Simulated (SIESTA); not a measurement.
Crystal: BiO.

```
Bi O
1.0
     1.99990    1.15464    3.12233
    -1.99990    1.15464    3.12233
     0.00000   -2.30928    3.12233
Bi O
1 1
Direct
  0.00727 0.00727 0.00727
  0.26773 0.26773 0.26773
```

The cell comes from a database or a generator and needn't be the stable form of this composition.

Program: SIESTA 5.4.2. Alike in all runs: cell as given; k mesh 8 × 8 × 8; smearing fermi-dirac 0.05 eV; grid cutoff 800 Ry; energy shift 0.003 Ry.

**Question.** Order these runs on this cell by their pressure, lowest first.
A. level PBE; potentials or basis PseudoDojo 0.4 standard (PBE files), DZP (energy shift 0.003 Ry; two zetas on semicore shells); spin off
B. level vdW-DF2; potentials or basis PseudoDojo 0.4 standard (PBE files), DZP (energy shift 0.003 Ry; two zetas on semicore shells); spin off
C. level PBE; potentials or basis PseudoDojo 0.4 standard (PBE files, fully relativistic), DZP (energy shift 0.003 Ry; two zetas on semicore shells); spin non-collinear, zero start, SOC
D. level vdW-DF; potentials or basis PseudoDojo 0.4 standard (PBE files), DZP (energy shift 0.003 Ry; two zetas on semicore shells); spin off
E. level vdW-DF-C09; potentials or basis PseudoDojo 0.4 standard (PBE files), DZP (energy shift 0.003 Ry; two zetas on semicore shells); spin off

**Answer.** E (-0.3 GPa), A (2.7 GPa), C (4.2 GPa), D (6.0 GPa), B (8.8 GPa).

Caveats: the basis of atomic orbitals isn't converged, which shifts pressures, moduli and gaps; an odd number of electrons without spin polarisation forces a metal (some runs); a magnetic or distorted state may lie lower (some runs); the potentials were made for another functional, which shifts forces and pressure (some runs).

Wall times with 2 atoms in the input: vdW-DF-C09 single point, 46 s; vdW-DF single point, 48 s; vdW-DF2 single point, 52 s; PBE band structure, 55 s; PBE band structure with spin-orbit coupling, 2.4 min. They ran on one thread of Intel Xeon 6975P-C (Granite Rapids) or Intel Xeon Platinum 8259CL (Skylake/Cascade Lake). Launch command of the longest: `siesta < BiO.fdf > BiO.out 2>&1`. Each time covers all that its run computed. The hosts were shared with other jobs, which can slow a run.
